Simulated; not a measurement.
Write an ASE script for the program that does the following.

```yaml
Task: elastic constants
Functional: BLYP
Dispersion: D4
Potentials_or_basis: built-in PAW
Cutoff: 420 eV
Density_cutoff: 1680 eV
k_mesh: 7 × 7 × 7
Occupations: fermi-dirac, width 0.01 eV
Spin: no spin polarisation
Driver: calculator
Delta: 0.005
Atoms_under_strain: clamped
```

The structure of Cu2Se (Berzelianite) lies in Cu2Se.cif:

```cif
data_Cu2Se
_cell_length_a 5.84000000
_cell_length_b 5.84000000
_cell_length_c 5.84000000
_cell_angle_alpha 90.00000000
_cell_angle_beta 90.00000000
_cell_angle_gamma 90.00000000
_space_group_name_H-M_alt 'F-43m'
_space_group_name_Hall 'F -4 2 3'
_space_group_IT_number 216
loop_
_space_group_symop_operation_xyz
'x,y,z'
'y,-x,-z'
'-x,-y,z'
'-y,x,-z'
'x,-y,-z'
'y,x,z'
'-x,y,-z'
'-y,-x,z'
'z,x,y'
'-z,y,-x'
'z,-x,-y'
'-z,-y,x'
'-z,x,-y'
'z,y,x'
'-z,-x,y'
'z,-y,-x'
'y,z,x'
'-x,-z,y'
'-y,z,-x'
'x,-z,-y'
'-y,-z,x'
'x,z,y'
'y,-z,-x'
'-x,z,-y'
'x,y+1/2,z+1/2'
'y,-x+1/2,-z+1/2'
'-x,-y+1/2,z+1/2'
'-y,x+1/2,-z+1/2'
'x,-y+1/2,-z+1/2'
'y,x+1/2,z+1/2'
'-x,y+1/2,-z+1/2'
'-y,-x+1/2,z+1/2'
'z,x+1/2,y+1/2'
'-z,y+1/2,-x+1/2'
'z,-x+1/2,-y+1/2'
'-z,-y+1/2,x+1/2'
'-z,x+1/2,-y+1/2'
'z,y+1/2,x+1/2'
'-z,-x+1/2,y+1/2'
'z,-y+1/2,-x+1/2'
'y,z+1/2,x+1/2'
'-x,-z+1/2,y+1/2'
'-y,z+1/2,-x+1/2'
'x,-z+1/2,-y+1/2'
'-y,-z+1/2,x+1/2'
'x,z+1/2,y+1/2'
'y,-z+1/2,-x+1/2'
'-x,z+1/2,-y+1/2'
'x+1/2,y,z+1/2'
'y+1/2,-x,-z+1/2'
'-x+1/2,-y,z+1/2'
'-y+1/2,x,-z+1/2'
'x+1/2,-y,-z+1/2'
'y+1/2,x,z+1/2'
'-x+1/2,y,-z+1/2'
'-y+1/2,-x,z+1/2'
'z+1/2,x,y+1/2'
'-z+1/2,y,-x+1/2'
'z+1/2,-x,-y+1/2'
'-z+1/2,-y,x+1/2'
'-z+1/2,x,-y+1/2'
'z+1/2,y,x+1/2'
'-z+1/2,-x,y+1/2'
'z+1/2,-y,-x+1/2'
'y+1/2,z,x+1/2'
'-x+1/2,-z,y+1/2'
'-y+1/2,z,-x+1/2'
'x+1/2,-z,-y+1/2'
'-y+1/2,-z,x+1/2'
'x+1/2,z,y+1/2'
'y+1/2,-z,-x+1/2'
'-x+1/2,z,-y+1/2'
'x+1/2,y+1/2,z'
'y+1/2,-x+1/2,-z'
'-x+1/2,-y+1/2,z'
'-y+1/2,x+1/2,-z'
'x+1/2,-y+1/2,-z'
'y+1/2,x+1/2,z'
'-x+1/2,y+1/2,-z'
'-y+1/2,-x+1/2,z'
'z+1/2,x+1/2,y'
'-z+1/2,y+1/2,-x'
'z+1/2,-x+1/2,-y'
'-z+1/2,-y+1/2,x'
'-z+1/2,x+1/2,-y'
'z+1/2,y+1/2,x'
'-z+1/2,-x+1/2,y'
'z+1/2,-y+1/2,-x'
'y+1/2,z+1/2,x'
'-x+1/2,-z+1/2,y'
'-y+1/2,z+1/2,-x'
'x+1/2,-z+1/2,-y'
'-y+1/2,-z+1/2,x'
'x+1/2,z+1/2,y'
'y+1/2,-z+1/2,-x'
'-x+1/2,z+1/2,-y'
loop_
_atom_site_label
_atom_site_type_symbol
_atom_site_symmetry_multiplicity
_atom_site_Wyckoff_symbol
_atom_site_fract_x
_atom_site_fract_y
_atom_site_fract_z
_atom_site_occupancy
Se1 Se 4 a 0.0000000000 0.0000000000 0.0000000000 1
Cu1 Cu 4 b 0.5000000000 0.0000000000 0.0000000000 1
Cu2 Cu 4 c 0.2500000000 0.2500000000 0.2500000000 1
```

One way to write it, as run:

run.py

```python
import json

import ase.io
import numpy as np
import spglib
from ase.calculators.calculator import CalculationFailed, Calculator
from ase.stress import full_3x3_to_voigt_6_stress
from ase.units import GPa

import dft as az

class DftCalculator(Calculator):
    implemented_properties = ["energy", "free_energy", "forces", "stress", "magmom"]

    def calculate(self, atoms, properties, system_changes):
        super().calculate(atoms, properties, system_changes)
        structure = atoms.copy()
        structure.set_constraint()
        structure.set_momenta(None)
        structure.set_masses(None)
        outcome = (
            az.Crystal.from_ase(structure)
            .calculation()
            .basis(xc_grid=2)
            .kpoints(7, 7, 7)
            .functional("blyp", dispersion="d4")
            .pseudopotentials(kind="paw")
            .scf(tolerance=2e-10)
            .occupations(method="fermi_dirac", width=0.01)
            .forces()
            .stress()
            .run(threads=2)
        )
        if not outcome.report["converged"]:
            raise CalculationFailed("SCF not converged")
        report = outcome.report
        self.results = {
            "free_energy": report["lagrangian_ev"],
            "energy": report["lagrangian_ev"],
            "forces": np.array(report["forces_ev_ang"]),
            "stress": -GPa * full_3x3_to_voigt_6_stress(report["stress_gpa"]),
            "magmom": report["magnetization_mub"],
        }

np.set_printoptions(precision=5, suppress=True, linewidth=110)
atoms = ase.io.read("Cu2Se.cif")
cell, frac, numbers = spglib.find_primitive((atoms.cell[:], atoms.get_scaled_positions(), atoms.numbers), symprec=1e-5)
atoms = ase.Atoms(numbers, cell=cell, scaled_positions=frac, pbc=True)
atoms.calc = DftCalculator()
cell = atoms.cell[:].copy()
pairs = [(0, 0), (1, 1), (2, 2), (1, 2), (0, 2), (0, 1)]
C = np.zeros((6, 6))
for j, (a, b) in enumerate(pairs):
    stress = []
    for e in (0.005, -0.005):
        strain = np.eye(3)
        strain[a, b] += e if a == b else e / 2
        strain[b, a] = strain[a, b]
        atoms.set_cell(cell @ strain, scale_atoms=True)
        stress.append(atoms.get_stress())
    C[:, j] = (stress[0] - stress[1]) / (2 * 0.005) / GPa
print("clamped-ion stress-strain coefficients (GPa, Voigt)", C.round(1), sep="\n")
print(f"Voigt bulk modulus {(C[:3, :3].sum()) / 9:.1f} GPa")
json.dump({"C": C.tolist()}, open("results.json", "w"))
```

Potentials or basis: built-in PAW.

Launch:

```sh
$ python run.py
```

It gave:

| Quantity | Value |
| --- | --- |
| Clamped-ion elastic constants C11, C12, C44 | 65, 80, 41 GPa |
| Voigt bulk modulus | 75 GPa |

Caveat: the potentials were made for another functional, which shifts forces and pressure; the elastic tensor has a negative eigenvalue, so either the cell is unstable as it stands or the mesh is too thin; the run has no spin polarisation.

Run time: 35 s on 2 threads of Intel(R) Xeon(R) Platinum 8488C (Sapphire Rapids) (shared host), peak memory 0.57 GiB.
